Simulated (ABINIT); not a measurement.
# Si (P6_3/mmc) in ABINIT: a series of runs

The runs below take Si through relaxation of cell and atoms, single point, with LDA.

Program: ABINIT 10.8.3 (patched build). These are calculated values, not measurements. Logs are shortened: lines on timing, memory, paths and dates and some standing lists are left out, and cuts for length are marked. The log counts tension as positive stress, the text compression.

**1. The structure**

Symmetry: P6_3/mmc, No. 194, hexagonal system. The conventional cell has a = 3.831 Å, b = 3.831 Å, c = 6.333 Å, α = 90.00°, β = 90.00°, γ = 120.00°. Si (site symmetry 3m) is surrounded by 4 Si at 2.35 to 2.37 Å.

This isn't the form of Si at room conditions, which is diamond.

**2. Relaxation of cell and atoms, LDA**

Contents of run.abi:

```
pp_dirpath "./"
pseudos "Si.upf"

acell 3.8313174605 3.8313174606 6.3326220002 Angstrom
rprim
     1.0000000000     0.0000000000     0.0000000000
    -0.5000000000     0.8660254038     0.0000000000
     0.0000000000     0.0000000000     1.0000000000
ntypat 1
znucl 14
natom 4
typat 1 1 1 1
chkprim 0
chksymtnons 0
tolsym 1.0e-6
xred
            2/3            1/3   0.9369905000
            1/3            2/3   0.4369905000
            2/3            1/3   0.5630095000
            1/3            2/3   0.0630095000

ecut 16.0
ecutsm 0.5

kptopt 1
ngkpt 6 6 3
nshiftk 1
shiftk 0.0 0.0 0.0

ixc 7

nband 12
occopt 3
tsmear 0.00183747

nstep 80
tolvrs 1.0e-12

iomode 3
prteig 0
prtebands 0
prtwf 0
prtden 0

ionmov 2
optcell 2
ntime 50
tolmxf 2.0e-5
dilatmx 1.08
```

Potentials or basis: PseudoDojo NC SR LDA v0.4.1 standard.

Started as:

```
$ mpirun --bind-to none -np 4 abinit run.abi > log 2>&1
```

run.abo:

```text
.Version 10.8.3 of ABINIT
 Symmetries : space group P6_3/m m c (#194); Bravais hP (primitive hexag.)
================================================================================
 Values of the parameters that define the memory need of the present run
     intxc =       0    ionmov =       2      iscf =       7    lmnmax =       6
     lnmax =       6     mgfft =      48  mpssoang =       3    mqgrid =    3001
     natom =       4  nloc_mem =       1    nspden =       1   nspinor =       1
    nsppol =       1      nsym =      24    n1xccc =    2501    ntypat =       1
    occopt =       3   xclevel =       1
       mpw =        2099          nfft =       43200          nkpt =          14
================================================================================
================================================================================

--------------------------------------------------------------------------------
------------- Echo of variables that govern the present computation ------------
--------------------------------------------------------------------------------
 -outvars: echo values of preprocessed input variables --------
            acell      7.2401407018E+00  7.2401407019E+00  1.1966921239E+01 Bohr
              amu      2.80855000E+01
          chkprim           0
      chksymtnons           0
          dilatmx      1.08000000E+00
             ecut      1.60000000E+01 Hartree
           ecutsm      5.00000000E-01 Hartree
           ionmov           2
              ixc           7
         kptrlatt        6    0    0      0    6    0      0    0    3
          kptrlen      3.59007637E+01
            natom           4
            nband          12
            ngfft          30      30      48
             nkpt          14
            nstep          80
             nsym          24
            ntime          50
           ntypat           1
           occopt           3
          optcell           2
           prtden           0
        prtebands           0
           prteig           0
            prtwf           0
            rprim      1.0000000000E+00  0.0000000000E+00  0.0000000000E+00
                      -5.0000000000E-01  8.6602540380E-01  0.0000000000E+00
                       0.0000000000E+00  0.0000000000E+00  1.0000000000E+00
          spgroup         194
           tolmxf      2.00000000E-05
           tolsym      1.00000000E-06
           tolvrs      1.00000000E-12
           tsmear      1.83747000E-03 Hartree
            typat      1  1  1  1
           xangst      1.9156587302E+00  1.1060060836E+00  5.9336066543E+00
                      -3.3332682859E-11  2.2120121673E+00  2.7672956542E+00
                       1.9156587302E+00  1.1060060836E+00  3.5653263460E+00
                      -3.3332682859E-11  2.2120121673E+00  3.9901534592E-01
            xcart      3.6200703508E+00  2.0900485917E+00  1.1212891515E+01
                      -6.2989641646E-11  4.1800971833E+00  5.2294308958E+00
                       3.6200703508E+00  2.0900485917E+00  6.7374903435E+00
                      -6.2989641646E-11  4.1800971833E+00  7.5402972383E-01
             xred      6.6666666667E-01  3.3333333333E-01  9.3699050000E-01
                       3.3333333333E-01  6.6666666667E-01  4.3699050000E-01
                       6.6666666667E-01  3.3333333333E-01  5.6300950000E-01
                       3.3333333333E-01  6.6666666667E-01  6.3009500000E-02
            znucl       14.00000

================================================================================

 chkinp: Checking input parameters for consistency.

================================================================================
== DATASET  1 ==================================================================

--- !DatasetInfo
iteration_state: {dtset: 1, }
dimensions: {natom: 4, nkpt: 14, mband: 12, nsppol: 1, nspinor: 1, nspden: 1, mpw: 2099, }
cutoff_energies: {ecut:  16.0, pawecutdg:  -1.0, }
electrons: {nelect:   1.60000000E+01, charge:   0.00000000E+00, occopt:   3.00000000E+00, tsmear:   1.83747000E-03, }
meta: {optdriver: 0, ionmov: 2, optcell: 2, iscf: 7, paral_kgb: 0, }
...

 Exchange-correlation functional for the present dataset will be:
  LDA: Perdew-Wang 92 LSD fit to Ceperley-Alder data - ixc=7
  J.P.Perdew and Y.Wang, PRB 45, 13244 (1992)

 Real(R)+Recip(G) space primitive vectors, cartesian coordinates (Bohr,Bohr^-1):
 R(1)=  7.2401407  0.0000000  0.0000000  G(1)=  0.1381189  0.0797430  0.0000000
 R(2)= -3.6200704  6.2701458  0.0000000  G(2)=  0.0000000  0.1594859  0.0000000
 R(3)=  0.0000000  0.0000000 11.9669212  G(3)=  0.0000000  0.0000000  0.0835637
 Unit cell volume ucvol=  5.4325918E+02 bohr^3
 Angles (23,13,12)=  9.00000000E+01  9.00000000E+01  1.20000000E+02 degrees

 getcut: wavevector=  0.0000  0.0000  0.0000  ngfft=  30  30  48
         ecut(hartree)=     18.662   => boxcut(ratio)=   2.06258

--- Pseudopotential description ------------------------------------------------
- pspini: atom type   1  psp file is ./Si.upf
  14.00000   4.00000  180309                  znucl, zion, pspdat
12 -1012 2 -1 1510                            pspcod,pspxc,lmax,lloc,mmax
     nproj     2     2     2

   4.26882533E+02                                ecore*ucvol(ha*bohr**3)
--------------------------------------------------------------------------------

================================================================================

=== [ionmov= 2] Broyden-Fletcher-Goldfarb-Shanno method (forces)
================================================================================

--- Iteration: ( 1/50) Internal Cycle: (1/1)
--------------------------------------------------------------------------------

---SELF-CONSISTENT-FIELD CONVERGENCE--------------------------------------------

--- !BeginCycle
iteration_state: {dtset: 1, itime: 1, icycle: 1, }
solver: {iscf: 7, nstep: 80, nline: 4, wfoptalg: 0, }
tolerances: {tolvrs: 1.00E-12, }
...

     iter   Etot(hartree)      deltaE(h)  residm     vres2
 ETOT  1  -17.035114586817    -1.704E+01 1.047E-02 1.866E+01
 ETOT  2  -17.047107602358    -1.199E-02 1.190E-03 6.814E-01
 ETOT  3  -17.047248622225    -1.410E-04 4.616E-04 1.980E-02
 ETOT  4  -17.047250838558    -2.216E-06 4.376E-04 2.044E-04
[... 15 lines left out ...]
  3.00045935126377E-28  6.06310604928435E-28  5.77327907536238E-06
 -3.00045935126377E-28  8.66158006988947E-29  5.77327907536238E-06
 -1.50022967563188E-28 -5.19694804222758E-28 -5.77327907536238E-06
  1.50022967563188E-28 -1.73231601404572E-28 -5.77327907536238E-06
 Gradient of E wrt nuclear positions in reduced coordinates (gred)
 -2.15411617852351E-27 -2.69264522315439E-27 -6.84818448778325E-05
  2.15411617852351E-27 -1.61558713389263E-27 -6.84818448778325E-05
  1.07705808926175E-27  2.69264522315439E-27  6.84818448778325E-05
 -1.07705808926175E-27  1.61558713389263E-27  6.84818448778325E-05
 Scale of Primitive Cell (acell) [bohr]
  7.17928799007463E+00  7.17928799035877E+00  1.18618629004235E+01
 Real space primitive translations (rprimd) [bohr]
  7.17928799007463E+00  0.00000000000000E+00  0.00000000000000E+00
 -3.58964399513101E+00  6.21744578076315E+00  0.00000000000000E+00
  0.00000000000000E+00  0.00000000000000E+00  1.18618629004235E+01
 Unitary Cell Volume (ucvol) [Bohr^3]=  5.29476003114723E+02
 Angles (23,13,12)= [degrees]
  9.00000000000000E+01  9.00000000000000E+01  1.19999999999554E+02
 Lengths [Bohr]
  7.17928799007463E+00  7.17928799035877E+00  1.18618629004235E+01
 Stress tensor in cartesian coordinates (strten) [Ha/bohr^3]
 -2.47673464261449E-08  2.29453162405656E-14  0.00000000000000E+00
  2.29453162405656E-14 -2.47674806341108E-08  0.00000000000000E+00
  0.00000000000000E+00  0.00000000000000E+00  7.59747055794745E-08
 Total energy (etotal) [Ha]= -1.70478126845433E+01

 Difference of energy with previous step (new-old):
           Absolute (Ha)=-1.53520E-08
           Relative     =-9.00527E-10

 At Broyd/MD step   6, gradients are converged :
  max grad (force/stress) = 7.5975E-06 < tolmxf= 2.0000E-05 ha/bohr (free atoms)

================================================================================

 ----iterations are completed or convergence reached----

 Mean square residual over all n,k,spin=   27.467E-11; max=  46.135E-09
 reduced coordinates (array xred) for    4 atoms
       0.666666666667      0.333333333333      0.937074928630
       0.333333333333      0.666666666667      0.437074928630
       0.666666666667      0.333333333333      0.562925071370
       0.333333333333      0.666666666667      0.062925071370
 rms dE/dt=  3.9538E-05; max dE/dt=  6.8482E-05; dE/dt below (all hartree)
    1      -0.000000000000     -0.000000000000     -0.000068481845
    2       0.000000000000     -0.000000000000     -0.000068481845
    3       0.000000000000      0.000000000000      0.000068481845
    4      -0.000000000000      0.000000000000      0.000068481845

 cartesian coordinates (angstrom) at end:
    1      1.89955779612334     1.09671020499094     5.88204511671724
    2     -0.00000000003305     2.19342040998187     2.74353135596649
    3      1.89955779612334     1.09671020499094     3.53349616553499
    4     -0.00000000003305     2.19342040998187     0.39498240478425

 cartesian forces (hartree/bohr) at end:
    1      0.00000000000000     0.00000000000000     0.00000577327908
    2     -0.00000000000000     0.00000000000000     0.00000577327908
    3     -0.00000000000000    -0.00000000000000    -0.00000577327908
    4      0.00000000000000    -0.00000000000000    -0.00000577327908
 frms,max,avg= 3.3332042E-06 5.7732791E-06   0.000E+00  0.000E+00  0.000E+00 h/b

 cartesian forces (eV/Angstrom) at end:
    1      0.00000000000000     0.00000000000000     0.00029687394637
    2     -0.00000000000000     0.00000000000000     0.00029687394637
    3     -0.00000000000000    -0.00000000000000    -0.00029687394637
    4      0.00000000000000    -0.00000000000000    -0.00029687394637
 frms,max,avg= 1.7140025E-04 2.9687395E-04   0.000E+00  0.000E+00  0.000E+00 e/A
 length scales=  7.179287990075  7.179287990359 11.861862900424 bohr
              =  3.799115592280  3.799115592430  6.277027521501 angstroms
 Fermi (or HOMO) energy (hartree) =   0.19365   Average Vxc (hartree)=  -0.34964
 Eigenvalues (hartree) for nkpt=  14  k points:
 kpt#   1, nband= 12, wtk=  0.00926, kpt=  0.0000  0.0000  0.0000 (reduced coord)
  -0.26583   -0.17943   -0.08158    0.13204    0.13204    0.17600    0.18910    0.18910
   0.22535    0.26107    0.26107    0.27470
      occupation numbers for kpt#   1
   2.00000    2.00000    2.00000    2.00000    2.00000    1.99987    1.84513    1.84513
   0.00000    0.00000    0.00000    0.00000
 prteigrs : prtvol=0 or 1, do not print more k-points.

--- !EnergyTerms
iteration_state     : {dtset: 1, itime: 6, icycle: 1, }
comment             : Components of total free energy in Hartree
kinetic             :  6.21442377967528E+00
hartree             :  1.10190725913123E+00
xc                  : -6.22263526911395E+00
Ewald energy        : -1.68889775256117E+01
psp_core            :  8.06235845567521E-01
local_psp           : -4.69305172606153E+00
non_local_psp       :  2.63432477481011E+00
internal            : -1.70477728616030E+01
'-kT*entropy'       : -3.98229402688574E-05
total_energy        : -1.70478126845433E+01
total_energy_eV     : -4.63894615608241E+02
band_energy         : -1.44809107746256E-01
...

 rms coord change=  4.8745E-05   atom, delta coord (reduced):
     1        0.000000000000      0.000000000000      0.000084428630
     2        0.000000000000      0.000000000000      0.000084428630
     3        0.000000000000      0.000000000000     -0.000084428630
     4        0.000000000000      0.000000000000     -0.000084428630

 Cartesian components of stress tensor (hartree/bohr^3)
  sigma(1 1)= -2.47673464E-08  sigma(3 2)=  0.00000000E+00
  sigma(2 2)= -2.47674806E-08  sigma(3 1)=  0.00000000E+00
  sigma(3 3)=  7.59747056E-08  sigma(2 1)=  2.29453162E-14

-Cartesian components of stress tensor (GPa)         [Pressure= -2.5930E-04 GPa]
- sigma(1 1)= -7.28680489E-04  sigma(3 2)=  0.00000000E+00
- sigma(2 2)= -7.28684438E-04  sigma(3 1)=  0.00000000E+00
- sigma(3 3)=  2.23525301E-03  sigma(2 1)=  6.75074511E-10

== END DATASET(S) ==============================================================
================================================================================

 -outvars: echo values of variables after computation  --------
            acell      7.1792879901E+00  7.1792879904E+00  1.1861862900E+01 Bohr
           etotal     -1.7047812685E+01
            fcart      3.0004593513E-28  6.0631060493E-28  5.7732790754E-06
                      -3.0004593513E-28  8.6615800699E-29  5.7732790754E-06
                      -1.5002296756E-28 -5.1969480422E-28 -5.7732790754E-06
                       1.5002296756E-28 -1.7323160140E-28 -5.7732790754E-06
            rprim      1.0000000000E+00  0.0000000000E+00  0.0000000000E+00
                      -4.9999999999E-01  8.6602540379E-01  0.0000000000E+00
                       0.0000000000E+00  0.0000000000E+00  1.0000000000E+00
           strten     -2.4767346426E-08 -2.4767480634E-08  7.5974705579E-08
                       0.0000000000E+00  0.0000000000E+00  2.2945316241E-14
           xangst      1.8995577961E+00  1.0967102050E+00  5.8820451167E+00
                      -3.3052953469E-11  2.1934204100E+00  2.7435313560E+00
                       1.8995577961E+00  1.0967102050E+00  3.5334961655E+00
                      -3.3052953469E-11  2.1934204100E+00  3.9498240478E-01
             xred      6.6666666667E-01  3.3333333333E-01  9.3707492863E-01
                       3.3333333333E-01  6.6666666667E-01  4.3707492863E-01
                       6.6666666667E-01  3.3333333333E-01  5.6292507137E-01
                       3.3333333333E-01  6.6666666667E-01  6.2925071370E-02
 Calculation completed.
```

Wall time 29 s (4 MPI ranks of Intel Xeon Platinum 8488C (Sapphire Rapids), shared host); peak memory 0.28 GiB.

Results:

```yaml
Free_energy: -463.8946 eV
Relaxed_volume: 19.62 Å³/atom
Relaxed_cell: a = 3.799 Å, b = 3.799 Å, c = 6.277 Å, α = 90.00°, β = 90.00°, γ = 120.00°
Space_group_after_relaxing_to_0.05_Å: P6_3/mmc (No. 194)
Energy_gained_by_relaxing: 3.8 meV/atom
Ionic_steps: 6
Pressure_after_relaxing: 0.0 GPa
Band_gap_on_the_k_mesh: 0.27 eV, indirect (least direct gap 0.99 eV)
```

Step by step:
```csv
step,energy change (eV),largest force (eV/Å),pressure (GPa),volume (Å³)
1,0.0000,0.0203,-2.34,80.50
2,-0.0073,0.0126,-1.71,79.93
3,-0.0153,0.0056,0.06,78.41
4,-0.0153,0.0030,0.00,78.46
5,-0.0153,0.0016,0.00,78.46
6,-0.0153,0.0003,0.00,78.46
```

Final structure:
```xyz
4
Lattice="3.7991 0.0000 0.0000 -1.8996 3.2901 0.0000 0.0000 0.0000 6.2770" Properties=species:S:1:pos:R:3 pbc="T T T"
Si    1.8996    1.0967    5.8820
Si    0.0000    2.1934    2.7435
Si    1.8996    1.0967    3.5335
Si    0.0000    2.1934    0.3950
```

Caveat: an odd mesh through Γ misses points on the zone boundary, where band edges often lie.

**3. Single point, LDA (cell relaxed)**

Contents of run.abi:

```
# Pseudopotentials
pp_dirpath "./"
pseudos "Si.upf"

# Structure
acell 3*1.0 Angstrom
rprim
     3.7991155900     0.0000000000     0.0000000000
    -1.8995578000     3.2901306200     0.0000000000
     0.0000000000     0.0000000000     6.2770275300
ntypat 1
znucl 14
natom 4
typat 1 1 1 1
xred
     0.6666666700     0.3333333300     0.9370749300
     0.3333333300     0.6666666700     0.4370749300
     0.6666666700     0.3333333300     0.5629250700
     0.3333333300     0.6666666700     0.0629250700
chkprim 0
chksymtnons 0
tolsym 1.0e-6

# Plane-wave basis
ecut 435.382180 eV

# k points
kptopt 1
ngkpt 6 6 3
nshiftk 1
shiftk 0.0 0.0 0.0

# Exchange and correlation
ixc 7

# Bands and occupations
nband 12
occopt 3
tsmear 0.05 eV

# SCF cycle
nstep 100
tolvrs 1.0e-10

# Output
iomode 3
prtwf 0
prteig 0
prtebands 0
prtden 1
prtvha 1
prtvclmb 1
prtpot 1
prtelf 1
```

Potentials or basis: PseudoDojo NC SR LDA v0.4.1 standard.

Started as:

```
$ mpirun --bind-to none -np 4 abinit run.abi > log 2>&1
```

It took 5.5 s on 4 MPI ranks of Intel Xeon Platinum 8488C (Sapphire Rapids), shared host; peak memory 0.28 GiB.

Results (log left out):

```
Free energy                                           : -463.8950 eV
Pressure                                              : 0.0 GPa
Band gap on the k mesh                                : 0.27 eV, indirect (least direct gap 0.99 eV)
Valence electrons inside the program's atomic spheres : Si 1.80 (radii [1.0584] Å)
```

Levels at points of the mesh, in eV from the valence-band top:
| k point | band 6 | band 7 | band 8 | band 9 | band 10 | band 11 |
| --- | --- | --- | --- | --- | --- | --- |
| (0.00, 0.00, 0.00) | -0.36 | 0.00 | 0.00 | 0.99 | 1.96 | 1.96 |
| (0.50, 0.00, 0.00) | -3.13 | -3.10 | -1.47 | 0.27 | 2.30 | 2.89 |

Caveat: an odd mesh through Γ misses points on the zone boundary, where band edges often lie.

**4. Relaxation of cell and atoms, LDA**

Contents of run.abi:

```
pp_dirpath "./"
pseudos "Si.upf"

acell 3*1.0
rprim
     7.2401406968     0.0000000000     0.0000000000
    -3.6200703485     6.2701457705     0.0000000000
     0.0000000000     0.0000000000    11.9669212312
ntypat 1
znucl 14
natom 4
typat 1 1 1 1
chkprim 0
chksymtnons 0
tolsym 1.0e-6
xred
            2/3            1/3   0.9369905000
            1/3            2/3   0.4369905000
            2/3            1/3   0.5630095000
            1/3            2/3   0.0630095000

ecut 16.0
ecutsm 0.5

kptopt 1
ngkpt 6 6 3
nshiftk 1
shiftk 0.0 0.0 0.0

ixc 7

nband 12
occopt 3
tsmear 0.05 eV

nstep 80
tolvrs 1.0e-12

iomode 3
prteig 0
prtebands 0
prtwf 0
prtden 0

ionmov 2
optcell 2
ntime 50
tolmxf 2.0e-5
dilatmx 1.08
```

Potentials or basis: PseudoDojo NC SR LDA v0.4 stringent.

Started as:

```
$ abinit run.abi > log 2>&1
```

Wall time 1.9 min (1 thread of Intel Xeon at 2.50GHz (Skylake/Cascade Lake), shared host); peak memory 0.07 GiB.

The run converged. Its results:

| Item | Value |
| --- | --- |
| Free energy | -463.8946 eV |
| Relaxed volume | 19.62 Å³/atom |
| Relaxed cell | a = 3.799 Å, b = 3.799 Å, c = 6.277 Å, α = 90.00°, β = 90.00°, γ = 120.00° |
| Space group after relaxing (to 0.05 Å) | P6_3/mmc (No. 194) |
| Energy gained by relaxing | 3.8 meV/atom |
| Ionic steps | 6 |
| Pressure after relaxing | 0.0 GPa |
| Band gap on the k mesh | 0.27 eV, indirect (least direct gap 0.99 eV) |

Step by step:
```csv
step,energy change (eV),largest force (eV/Å),pressure (GPa),volume (Å³)
1,0.0000,0.0203,-2.34,80.50
2,-0.0073,0.0126,-1.71,79.93
3,-0.0153,0.0056,0.06,78.41
4,-0.0153,0.0030,0.00,78.46
5,-0.0153,0.0016,0.00,78.46
6,-0.0153,0.0003,0.00,78.46
```

Final structure:
```
Si
1.0
     3.79912    0.00000    0.00000
    -1.89956    3.29013    0.00000
     0.00000    0.00000    6.27703
Si
4
Direct
  0.66667 0.33333 0.93707
  0.33333 0.66667 0.43707
  0.66667 0.33333 0.56293
  0.33333 0.66667 0.06293
```

Caveat: an odd mesh through Γ misses points on the zone boundary, where band edges often lie.

**5. Overview**

```tsv
task	potentials or basis	cell	cell freedom (optcell)	optimiser (ionmov)	cutoff smearing ecutsm (Ha)	force stop (Ha/bohr)	gap on the mesh (eV)	pressure (GPa)	relaxed volume (Å³/atom)
relaxation of cell and atoms	PseudoDojo NC SR LDA v0.4.1 standard	relaxed	2	2	0.5	2e-05	0.27	0.0	19.62
single point	PseudoDojo NC SR LDA v0.4.1 standard	cell relaxed	-	-	-	-	0.27	0.0	-
relaxation of cell and atoms	PseudoDojo NC SR LDA v0.4 stringent	relaxed	2	2	0.5	2e-05	0.27	0.0	19.62
```

Alike in all rows: level LDA; no spin polarisation; k mesh 6 × 6 × 3; cutoff (eV) 435; smearing fermi-dirac 0.05 eV.

Caveats: an odd mesh through Γ misses points on the zone boundary, where band edges often lie.

Absolute energies hang on the potentials; compare differences alone.
